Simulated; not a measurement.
**CuO: band structure with PBEsol+U**

The system is CuO.

```
CELL_PARAMETERS angstrom
4.16094 0.00000 0.00000
0.00000 4.16094 0.00000
0.00000 0.00000 3.88764
ATOMIC_POSITIONS crystal
Cu 0.50000 0.00000 0.50000
Cu 0.00000 0.50000 0.50000
Cu 0.00000 0.00000 0.00000
O 0.00000 0.00000 0.50000
O 0.50000 0.00000 0.00000
O 0.00000 0.50000 0.00000
```

Measurements of this composition are mostly on another form, of space group No. 15.

- Program: an electronic-structure code
- Task: band structure
- Functional: PBEsol
- Potentials or basis: built-in PAW
- Cutoff: 420 eV (not typed: the program's choice for these potentials)
- k mesh: 7 × 7 × 7
- Occupations: fermi-dirac, width 0.05 eV
- Spin: no spin polarisation
- Hubbard terms: Cu d U = 4.5 eV
- Path: [["G", "X", "M", "G", "Z", "R", "A", "Z"], ["X", "R"], ["M", "A"]]
- Points for each segment of the path: 14
- Hubbard projectors: ortho-atomic (the default)
- Double counting: fll (the default)

```yaml
Pressure: -3.0 GPa
Band_gap_on_the_k_mesh: none (metal or under the smearing width)
```

Stress tensor (GPa, compression positive):
```
-2.89  0.00  0.00
 0.00 -2.89  0.00
 0.00  0.00 -3.16
```

Levels at the corners of the path, in eV from the Fermi level:
```
point  band 36  band 37  band 38  band 39  band 40  band 41
    Γ    -1.88    -1.66    -1.15    -1.15     1.67     6.62
    X    -1.76    -0.98    -0.81    -0.72     4.33     4.40
    M    -0.68    -0.68    -0.46     1.00     4.04     6.75
    Γ    -1.88    -1.66    -1.15    -1.15     1.67     6.62
    Z    -0.85    -0.22    -0.22    -0.07     5.48     7.12
    R    -0.57    -0.15     1.24     1.32     5.09     6.92
    A     1.25     1.29     1.37     1.37     2.40     7.42
    Z    -0.85    -0.22    -0.22    -0.07     5.48     7.12
    X    -1.76    -0.98    -0.81    -0.72     4.33     4.40
    R    -0.57    -0.15     1.24     1.32     5.09     6.92
    M    -0.68    -0.68    -0.46     1.00     4.04     6.75
    A     1.25     1.29     1.37     1.37     2.40     7.42
```

Eigenvalues of the final occupation matrices:
```
  site  spin  trace               eigenvalues
site 1     1   4.80  0.84 0.98 0.99 0.99 1.00
site 2     1   4.80  0.84 0.98 0.99 0.99 1.00
site 3     1   4.71  0.84 0.87 1.00 1.00 1.00
```

It took 14 s on 2 threads of Arm Neoverse V1, with other jobs on the host, peak memory 0.62 GiB.

Caveat: the pressure holds a Pulay correction of +0.7 GPa for the finite cutoff; an odd number of electrons without spin polarisation forces a metal; a magnetic or distorted state may lie lower; the run has no spin polarisation; U without spin polarisation on a metal has little footing; the PAW data sets come from PBE, with cores solved anew for the run's functional, which leaves a small shift of forces and pressure.
